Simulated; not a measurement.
# Rb2Te: enthalpy against pressure

Rb2Te, Fm-3m, a = 8.602 Å. The structure is a Materials Project entry; whether it is the stable form wasn't checked. The program: PBE, PAW, 420 eV, Γ-centred 6×6×6 mesh on 3 atoms, Gaussian smearing 0.02 eV; no spin polarisation. Cell and atoms are relaxed at each pressure, and no other structure is tried, so the rows at high pressure may lie past a change of phase. y is the enthalpy over the state at zero pressure; there V0 = 53.035 Å³/atom. The pressures are the targets, met within 0.05 GPa.

| P (GPa) | y (eV/atom) |
| --- | --- |
| 0.0 | 0.0000 |
| 2.0 | 0.6170 |
| 5.0 | 1.4346 |
| 10.0 | 2.6388 |
| 20.0 | ? |
| 40.0 | 8.2235 |

Q: Fit y = c1 P + c2 P² + c3 P³ to the other rows, say what c1 and c2 mean, and predict the missing value.

A: Least squares on the rows shown. y = 0.31643 P − 0.0060986 P² + 8.3191×10⁻⁵ P³. Since dH/dP = V, c1 is V0: 0.31643 eV/GPa × 160.2 = 50.692 Å³ against 53.035; c2 = −V0/(2B0) gives B0 = 26 GPa, where a Birch–Murnaghan fit to the volumes of the same runs (not shown) gives 11.9 GPa. The volume falls by 52 % over the range, most steeply at the start, which a cubic can't follow: here c1 isn't V0 and c2 doesn't give B0. Above P = −c2/(3 c3) = 24 GPa the cubic's slope, the volume, would rise with pressure, so the form fails there. At P = 20.0 the fit asked for gives 4.5547 eV/atom. The run gave 4.7230 eV/atom, so the fit is 0.1683 eV/atom too low, 2 % of the span of the series, against an rms of 0.0048 eV/atom on the fitted rows. With a term in P⁴ added, a fit to the same known rows (none to spare) predicts 4.9745 eV/atom, which misses by about as much or more on the other side: the known rows don't fix the higher terms.

The mesh isn't the same in all rows (6×6×6, 8×8×8).

Time and hardware: 11 of the runs behind this (inputs of 3 atoms) needed 4.1 to 19 s of wall time each (median 7.5 s), on 1 to 4 threads of Arm Neoverse V1 (where recorded). For example: PBE cell relaxation, 4.1 s on 4 threads. Launch command of the longest: `dft run input.yaml --threads 1 --pin off --max-ram 1331MiB --backend cpu --events-out ev --progress --plain --runs-dir out`. Some hosts were shared with other jobs. The program was a development build.
